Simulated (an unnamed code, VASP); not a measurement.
This is a calculation of Pd for the unnamed code.

The input input.yaml:

```yaml
crystal:
  lattice:
    - [2.8021004509, 0.0, 0.0]
    - [-1.4010502255, 2.4266901745, 0.0]
    - [0.0, 0.0, 4.6595488139]
  atoms:
    - { symbol: Pd, position: [0.3333333333, 0.6666666667, 0.25] }
    - { symbol: Pd, position: [0.6666666667, 0.3333333333, 0.75] }
hamiltonian:
  xc: r2scan
  pseudopotentials: { kind: paw }
kpoints:
  mp_grid: { grid: [11, 11, 6] }
scf:
  occupations: { method: fermi_dirac, width: 0.05 }
output:
  forces: true
  stress: true
  eigenvalues: true
```

Potentials or basis: unnamed-code PAW.

The run is started by

```bash
$ dft run input.yaml --threads 2 --pin off --max-ram 5632MiB --backend cpu --events-out ev --progress --plain --runs-dir out
```

Q: Translate it to VASP 6.6.1. Potentials there: VASP PAW PBE potentials, release 64 (Pd).

A: As run (the cutoff follows the program's own potentials):

POSCAR

```
Pd
1.0
    2.8021004509      0.0000000000      0.0000000000
   -1.4010502255      2.4266901745      0.0000000000
    0.0000000000      0.0000000000      4.6595488139
Pd
2
Direct
    0.3333333333      0.6666666667      0.2500000000
    0.6666666667      0.3333333333      0.7500000000
```

INCAR.step1

```
SYSTEM = Pd
PREC = Accurate
ENCUT = 520
ISMEAR = -1
SIGMA = 0.05
LREAL = .FALSE.
LASPH = .TRUE.
NELM = 60
NBANDS = 17
GGA = PE
ALGO = Normal
EDIFF = 1E-4
LWAVE = .TRUE.
LCHARG = .FALSE.
```

File INCAR.step2:

```
SYSTEM = Pd
PREC = Accurate
ENCUT = 520
EDIFF = 1E-6
ISMEAR = -1
SIGMA = 0.05
LREAL = .FALSE.
LASPH = .TRUE.
NELM = 60
ALGO = Normal
ISIF = 2
LWAVE = .FALSE.
LCHARG = .FALSE.
METAGGA = R2SCAN
LMIXTAU = .TRUE.
NBANDS = 17
ISTART = 1
```

Contents of KPOINTS:

```
Automatic mesh
0
G
  11 11 6
  0 0 0
```

Potentials or basis: VASP PAW PBE potentials, release 64 (Pd).

Launch:

```console
$ cat potpaw_PBE.64/Pd/POTCAR > POTCAR
$ cp INCAR.step1 INCAR
$ mpirun -np 1 vasp_std > vasp.out
$ cp INCAR.step2 INCAR
$ mpirun -np 1 vasp_std > vasp.out
```

Both were run:

|  | VASP | unnamed code | unnamed code less VASP |
| --- | --- | --- | --- |
| gap on the k mesh at the Fermi level (eV) | none | none | - |
| pressure (GPa) | -8.0 | -8.4 | -0.38 |
| largest component of the traceless stress (GPa) | 0.59 | 0.65 | +0.060 |

A gap of «none» marks a metal or a gap that the smearing closes. The two sets of potentials don't hold the same shells in valence.

Caveats: the PAW data sets were made with another functional, which shifts forces and pressure a little (VASP); the PAW data sets come from PBE, with cores solved anew for the run's functional, which leaves a small shift of forces and pressure (unnamed code).

How long it took:

|  | unnamed code | VASP |
| --- | --- | --- |
| wall time | 2.3 s | not given |
| run on | 2 threads | 1 core |
| processor | AMD EPYC 7R43 (Zen 3) | Intel Xeon 6975P-C |
| launch command | `dft run input.yaml --threads 2 --pin off --max-ram 5632MiB --backend cpu --events-out ev --progress --plain --runs-dir out` | `mpirun -np 1 vasp_std > vasp.out` |

Each run was timed once on a host shared with other jobs, which can slow it. A run may also have computed things that aren't shown. The unnamed code was a development build.
